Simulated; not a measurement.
## MoSe$_{2}$: how the free axis answers a strain

MoSe$_{2}$, P6_3/mmc, a = 3.277 Å, c = 12.738 Å. The program: PBE+D3(BJ), PAW, 420 eV, Γ-centred 9×9×2 mesh on 6 atoms, Gaussian smearing 0.02 eV; no spin polarisation. Series: biaxial strain in the a-b plane, c and atoms relaxed; x is the strain in per cent. y is the change of c in per cent of 12.738 Å.

| x (%) | y (%) |
| --- | --- |
| -4.5 | 1.91 |
| -3.0 | ? |
| -1.5 | 0.59 |
| 0.0 | 0.00 |
| 1.5 | -0.64 |
| 3.0 | -1.21 |
| 4.5 | -1.77 |

Fit y = c1 x + c2 x² to the other rows, say what c1 measures, and predict the missing y.

Least squares on the rows shown. y = −0.4096 x + 0.003175 x². With no stress along c, c1 = −2C13/C33 = -0.410. At x = -3.0 the fit asked for gives 1.26 %. The run gave 1.23 %, so the fit is 0.03 % too high, within twice the rms miss on the fitted rows (0.02 %).

Run times: 14 of the runs behind this (inputs of 6 atoms) took 12 to 57 s of wall time each (median 35 s), on one thread of Intel Xeon Platinum 8259CL (Skylake/Cascade Lake), where recorded. Some hosts were shared, so the times are rough. The program was a development build.
